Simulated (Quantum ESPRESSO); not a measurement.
# TiS (P-6m2) in Quantum ESPRESSO: notebook, part 2 of 2

Quantum ESPRESSO 7.5.

**3. Energy-loss spectrum, LDA**

File pw.in:

```
&CONTROL
  calculation = 'scf'
  prefix = 'pwscf'
  outdir = './tmp'
  pseudo_dir = './pseudo'
  tprnfor = .true.
  tstress = .true.
  disk_io = 'low'
/
&SYSTEM
  ibrav = 0
  celldm(1) = 8
  nat = 2
  ntyp = 2
  ecutwfc = 84
  nbnd = 15
  occupations = 'smearing'
  smearing = 'mp'
  degauss = 0.00999582
/
&ELECTRONS
  conv_thr = 4d-10
  electron_maxstep = 120
  mixing_beta = 0.5
/
ATOMIC_SPECIES
Ti    47.8670 Ti.upf
S     32.0600 S.upf
CELL_PARAMETERS alat
  0.7717572474268   0.0000000000000   0.0000000000000
 -0.3858786237252   0.6683613818308   0.0000000000000
  0.0000000000000   0.0000000000000   0.7599207892263
ATOMIC_POSITIONS crystal
Ti     0.6666666667    0.3333333333    0.0000000000
S      0.0000000000    0.0000000000    0.5000000000
K_POINTS automatic
6 6 6 0 0 0
```

File scf2.in:

```
&CONTROL
  calculation = 'scf'
  prefix = 'pwscf'
  outdir = './tmp'
  pseudo_dir = './pseudo'
  tprnfor = .true.
  tstress = .true.
  disk_io = 'low'
/
&SYSTEM
  ibrav = 0
  celldm(1) = 8
  nat = 2
  ntyp = 2
  ecutwfc = 84
  nbnd = 15
  occupations = 'smearing'
  smearing = 'mp'
  degauss = 0.00999582
/
&ELECTRONS
  conv_thr = 1d-11
  electron_maxstep = 120
  mixing_beta = 0.5
  startingpot = 'file'
  startingwfc = 'file'
/
ATOMIC_SPECIES
Ti    47.8670 Ti.upf
S     32.0600 S.upf
CELL_PARAMETERS alat
  0.7717572474268   0.0000000000000   0.0000000000000
 -0.3858786237252   0.6683613818308   0.0000000000000
  0.0000000000000   0.0000000000000   0.7599207892263
ATOMIC_POSITIONS crystal
Ti     0.6666666667    0.3333333333    0.0000000000
S      0.0000000000    0.0000000000    0.5000000000
K_POINTS automatic
6 6 6 0 0 0
```

File eels.in:

```
&LR_INPUT
  prefix = 'pwscf'
  outdir = './tmp'
  restart_step = 5000
  restart = .false.
/
&LR_CONTROL
  calculator = 'lanczos'
  approximation = 'RPA_with_CLFE'
  q1 = 0.1429280631
  q2 = 0.1429280631
  q3 = 0
  itermax = 400
/
```

File spectrum.in:

```
&LR_INPUT
  prefix = 'pwscf'
  outdir = './tmp'
  eels = .true.
  itermax0 = 400
  itermax = 20000
  extrapolation = 'osc'
  epsil = 0.02
  units = 1
  start = 0
  end = 40
  increment = 0.2
/
```

File spectrum_short.in:

```
&LR_INPUT
  prefix = 'pwscf'
  outdir = './tmp'
  eels = .true.
  itermax0 = 266
  itermax = 20000
  extrapolation = 'osc'
  epsil = 0.02
  units = 1
  start = 0
  end = 40
  increment = 0.2
/
```

Potentials or basis: PseudoDojo 0.4.1 SR LDA stringent.

Command:

```console
OMP_NUM_THREADS=1 pw.x -in pw.in > pw.out
OMP_NUM_THREADS=1 pw.x -in scf2.in > scf2.out
OMP_NUM_THREADS=1 turbo_eels.x -in eels.in > eels.out
OMP_NUM_THREADS=1 turbo_spectrum.x -in spectrum.in > spectrum.out
OMP_NUM_THREADS=1 turbo_spectrum.x -in spectrum_short.in > spectrum_short.out
```

pw.out:

```text
This program is part of the open-source Quantum ESPRESSO suite
     for quantum simulation of materials; please cite
[... 9 lines left out ...]
     --------------------
     sticks:   dense  smooth     PW     G-vecs:    dense   smooth      PW
     Sum         877     877    253                20819    20819    3379

     Using Slab Decomposition

     bravais-lattice index     =            0
     lattice parameter (alat)  =       8.0000  a.u.
     unit-cell volume          =     200.6921 (a.u.)^3
     number of atoms/cell      =            2
     number of atomic types    =            2
     number of electrons       =        18.00
     number of Kohn-Sham states=           15
     kinetic-energy cutoff     =      84.0000  Ry
     charge density cutoff     =     336.0000  Ry
     scf convergence threshold =      4.0E-10
     mixing beta               =       0.5000
     number of iterations used =            8  plain     mixing
     Exchange-correlation= SLA  PW   NOGX NOGC
                           (   1   4   0   0   0   0   0)

     celldm(1)=   8.000000  celldm(2)=   0.000000  celldm(3)=   0.000000
     celldm(4)=   0.000000  celldm(5)=   0.000000  celldm(6)=   0.000000

     crystal axes: (cart. coord. in units of alat)
               a(1) = (   0.771757   0.000000   0.000000 )
               a(2) = (  -0.385879   0.668361   0.000000 )
               a(3) = (   0.000000   0.000000   0.759921 )

     reciprocal axes: (cart. coord. in units 2 pi/alat)
               b(1) = (  1.295744  0.748098 -0.000000 )
               b(2) = (  0.000000  1.496197  0.000000 )
               b(3) = (  0.000000 -0.000000  1.315927 )

     PseudoPot. # 1 for Ti read from file:
     Ti.upf
     Pseudo is Norm-conserving + core correction, Zval = 12.0
     Generated using ONCVPSP code by D. R. Hamann
     Using radial grid of 1568 points,  6 beta functions with:
                l(1) =   0
                l(2) =   0
                l(3) =   1
                l(4) =   1
                l(5) =   2
                l(6) =   2

     PseudoPot. # 2 for S  read from file:
     S.upf
     Pseudo is Norm-conserving + core correction, Zval =  6.0
     Generated using ONCVPSP code by D. R. Hamann
     Using radial grid of 1132 points,  6 beta functions with:
                l(1) =   0
                l(2) =   0
                l(3) =   1
                l(4) =   1
                l(5) =   2
                l(6) =   2

     atomic species   valence    mass     pseudopotential
     Ti               12.00    47.86700     Ti( 1.00)
     S                 6.00    32.06000     S ( 1.00)

     12 Sym. Ops. (no inversion) found

   Cartesian axes

     site n.     atom                  positions (alat units)
         1        Ti     tau(   1) = (   0.3858786   0.2227871   0.0000000  )
         2        S      tau(   2) = (   0.0000000   0.0000000   0.3799604  )

     number of k points=    28  Methfessel-Paxton smearing, width (Ry)=  0.0100
                       cart. coord. in units 2pi/alat
        k(    1) = (   0.0000000   0.0000000   0.0000000), wk =   0.0092593
        k(    2) = (   0.0000000   0.0000000   0.2193211), wk =   0.0185185
        k(    3) = (   0.0000000   0.0000000   0.4386422), wk =   0.0185185
        k(    4) = (   0.0000000   0.0000000  -0.6579633), wk =   0.0092593
        k(    5) = (   0.0000000   0.2493661   0.0000000), wk =   0.0555556
        k(    6) = (   0.0000000   0.2493661   0.2193211), wk =   0.1111111
[... 20 lines left out ...]
        k(   27) = (   0.4319147   0.7480983   0.4386422), wk =   0.0370370
        k(   28) = (   0.4319147   0.7480983  -0.6579633), wk =   0.0185185

     Dense  grid:    20819 G-vectors     FFT dimensions: (  40,  40,  36)

     Initial potential from superposition of free atoms

     starting charge      17.9986, renormalised to      18.0000
     Starting wfcs are   14 randomized atomic wfcs +    1 random wfcs

     Self-consistent Calculation

     iteration #  1     ecut=    84.00 Ry     beta= 0.50
     Davidson diagonalization with overlap
     ethr =  1.00E-02,  avg # of iterations =  4.9

     Threshold (ethr) on eigenvalues was too large:
     Diagonalizing with lowered threshold

     Davidson diagonalization with overlap
     ethr =  2.10E-04,  avg # of iterations =  2.6

     total energy              =    -141.04259315 Ry
     estimated scf accuracy    <       0.04031736 Ry

     iteration #  2     ecut=    84.00 Ry     beta= 0.50
     Davidson diagonalization with overlap
     ethr =  2.24E-04,  avg # of iterations =  2.2

     total energy              =    -141.05034039 Ry
     estimated scf accuracy    <       0.02676598 Ry

     iteration #  3     ecut=    84.00 Ry     beta= 0.50
     Davidson diagonalization with overlap
     ethr =  1.49E-04,  avg # of iterations =  1.4

     total energy              =    -141.05543639 Ry
     estimated scf accuracy    <       0.00113170 Ry
[... 19 lines left out ...]
     total energy              =    -141.05553919 Ry
     estimated scf accuracy    <       0.00000004 Ry

     iteration #  7     ecut=    84.00 Ry     beta= 0.50
     Davidson diagonalization with overlap
     ethr =  2.08E-10,  avg # of iterations =  3.1

     total energy              =    -141.05553920 Ry
     estimated scf accuracy    <          1.7E-09 Ry

     iteration #  8     ecut=    84.00 Ry     beta= 0.50
     Davidson diagonalization with overlap
     ethr =  9.43E-12,  avg # of iterations =  2.8

     End of self-consistent calculation

          k = 0.0000 0.0000 0.0000 (  2579 PWs)   bands (ev):

   -43.3398 -19.9705 -19.7962 -19.7962  -2.3377  10.1946  10.1946  10.6361
    11.1776  14.5765  14.5765  15.9354  15.9354  17.1287  21.1330

          k = 0.0000 0.0000 0.2193 (  2610 PWs)   bands (ev):

   -43.3360 -20.0201 -19.7919 -19.7919  -2.0422   8.5781  10.3432  10.3432
    12.7054  13.8614  13.8614  16.2251  16.2251  17.8005  22.0977

          k = 0.0000 0.0000 0.4386 (  2580 PWs)   bands (ev):

   -43.3283 -20.1178 -19.7834 -19.7834  -1.3416   6.4159  10.6234  10.6234
    13.2538  13.2538  14.2091  15.7158  15.7158  18.9275  22.7088

          k = 0.0000 0.0000-0.6580 (  2598 PWs)   bands (ev):

   -43.3245 -20.1659 -19.7791 -19.7791  -0.9011   5.4557  10.7280  10.7280
    13.2402  13.2402  15.0159  15.1588  15.1588  19.7524  21.4964
[... 28 lines left out ...]
   -43.3190 -19.9931 -19.9484 -19.8273  -0.9721   7.0331   8.8572  10.0773
    12.1403  14.2448  14.9285  15.8549  15.9140  19.8555  20.4350

          k = 0.0000 0.4987 0.4386 (  2603 PWs)   bands (ev):

   -43.3118 -20.0803 -19.9328 -19.8178  -0.5871   7.0930   7.8636   9.6249
    12.5165  14.4712  14.7750  16.0065  16.6930  19.0923  20.7037

          k = 0.0000 0.4987-0.6580 (  2594 PWs)   bands (ev):

   -43.3082 -20.1235 -19.9250 -19.8130  -0.3700   6.6438   7.9689   9.4223
    12.5004  14.6336  15.3397  15.4711  17.0493  19.2444  20.1358

          k = 0.0000-0.7481 0.0000 (  2598 PWs)   bands (ev):

   -43.3169 -20.0094 -19.9408 -19.8440  -0.6148   5.8802   9.6022  10.3515
    11.4809  14.1014  15.4356  15.5355  16.5174  18.4067  21.0021

          k = 0.0000-0.7481 0.2193 (  2604 PWs)   bands (ev):

   -43.3133 -20.0004 -19.9832 -19.8391  -0.5041   6.1039   8.8769   9.9585
    12.0237  14.6491  15.0612  15.6163  16.2411  19.4242  20.2479

          k = 0.0000-0.7481 0.4386 (  2618 PWs)   bands (ev):

   -43.3062 -20.0676 -19.9820 -19.8292  -0.2692   6.6074   7.7865   9.3616
    12.6640  14.8220  15.2010  16.1361  16.5854  18.2789  19.9130

          k = 0.0000-0.7481-0.6580 (  2616 PWs)   bands (ev):

   -43.3027 -20.1093 -19.9729 -19.8242  -0.1435   7.0322   7.1645   9.1161
    12.7179  15.3104  15.5589  15.7022  17.5046  17.7707  19.1906

          k = 0.2160 0.3740 0.0000 (  2605 PWs)   bands (ev):

   -43.3255 -19.9520 -19.9205 -19.8363  -1.3822   7.5347   9.7628   9.9316
    12.1445  14.1093  14.5140  15.5828  16.0702  19.4381  21.1762

          k = 0.2160 0.3740 0.2193 (  2608 PWs)   bands (ev):

   -43.3218 -19.9975 -19.9130 -19.8314  -1.1818   7.7620   8.7327   9.7155
    12.5650  13.7633  15.1354  15.4753  16.2054  20.3943  21.0513

          k = 0.2160 0.3740 0.4386 (  2611 PWs)   bands (ev):

   -43.3145 -20.0866 -19.8988 -19.8215  -0.7311   7.1336   8.2429   9.5078
    12.6251  14.1044  15.0552  15.5374  16.7659  20.1475  21.2324
[... 33 lines left out ...]
   -43.3105 -19.9788 -19.9500 -19.9219  -0.2896   7.2080   7.3413   8.8844
    13.0547  14.6399  14.6686  15.0849  17.1448  21.2271  21.6464

          k = 0.4319 0.7481 0.4386 (  2625 PWs)   bands (ev):

   -43.3035 -20.0614 -19.9328 -19.9096  -0.1029   7.0550   7.7060   8.0851
    13.0800  15.1166  15.5945  15.9630  16.6284  18.7733  19.4672

          k = 0.4319 0.7481-0.6580 (  2640 PWs)   bands (ev):

   -43.3000 -20.1023 -19.9242 -19.9034   0.0000   6.9169   7.2059   8.6090
    13.1861  15.3891  15.6223  16.5657  17.4909  17.5285  17.7163

     the Fermi energy is    13.2878 ev

!    total energy              =    -141.05553920 Ry
     estimated scf accuracy    <          9.4E-11 Ry
     smearing contrib. (-TS)   =      -0.00002722 Ry
     internal energy E=F+TS    =    -141.05551198 Ry

     The total energy is F=E-TS. E is the sum of the following terms:
     one-electron contribution =     -39.71667350 Ry
     hartree contribution      =      27.85425419 Ry
     xc contribution           =     -23.79433009 Ry
     ewald contribution        =    -105.39876258 Ry

     convergence has been achieved in   8 iterations

     Forces acting on atoms (cartesian axes, Ry/au):

     atom    1 type  1   force =     0.00000000    0.00000000    0.00000000
     atom    2 type  2   force =     0.00000000    0.00000000    0.00000000

     Total force =     0.000000     Total SCF correction =     0.000000

     Computing stress (Cartesian axis) and pressure

          total   stress  (Ry/bohr**3)                   (kbar)     P=      -92.57
  -0.00059180  -0.00000000   0.00000000          -87.06       -0.00        0.00
  -0.00000000  -0.00059180   0.00000000           -0.00      -87.06        0.00
   0.00000000   0.00000000  -0.00070414            0.00        0.00     -103.58

=------------------------------------------------------------------------------=
   JOB DONE.
=------------------------------------------------------------------------------=
```

Run time: 9.1 min. Hardware: 1 thread of Intel Xeon 6975P-C (Granite Rapids), shared host; peak memory 0.98 GiB.

Results:

```
Free energy                      : -1919.1584 eV
Pressure                         : -9.3 GPa
Band gap on the k mesh           : none (metal or under the smearing width)
Peak of the energy-loss function : 23.2 eV
```

Stress tensor (GPa, compression positive):
```
 -8.71   0.00   0.00
  0.00  -8.71   0.00
  0.00   0.00 -10.36
```

Levels at points of the mesh, in eV from the Fermi level:
```csv
k point,band 7,band 8,band 9,band 10,band 11,band 12
"(0.00, 0.00, 0.00)",-3.09,-2.65,-2.11,1.29,1.29,2.65
"(0.00, 0.00, -0.50)",-2.56,-2.56,-0.05,-0.05,1.73,1.87
"(0.00, -0.50, 0.00)",-3.69,-2.94,-1.81,0.81,2.15,2.25
"(0.00, -0.50, -0.50)",-6.12,-4.17,-0.57,2.02,2.27,2.41
```

Energy-loss function at q = [0.21213, 0.21213, 0.0] (Å⁻¹, cartesian):
| energy (eV) | loss |
| --- | --- |
| 0.0 | 0.000 |
| 1.8 | 0.004 |
| 3.4 | 0.014 |
| 5.2 | 0.096 |
| 7.0 | 0.145 |
| 8.6 | 0.192 |
| 10.4 | 0.273 |
| 12.2 | 0.399 |
| 13.8 | 0.546 |
| 15.6 | 0.707 |
| 17.4 | 0.866 |
| 19.0 | 1.102 |
| 20.8 | 1.635 |
| 22.4 | 2.312 |
| 24.2 | 2.283 |
| 26.0 | 1.278 |
| 27.6 | 0.666 |
| 29.4 | 0.352 |
| 31.2 | 0.220 |
| 32.8 | 0.171 |
| 34.6 | 0.159 |
| 36.4 | 0.186 |
| 38.0 | 0.248 |
| 39.8 | 0.341 |

Caveat: the k mesh is coarse (spacing up to 0.37 Å⁻¹), so the values aren't converged; the wave vector is under the mesh spacing, so the intraband response is poorly sampled; the Lanczos chain is short for so many electrons, so humps in the spectrum may be artefacts.
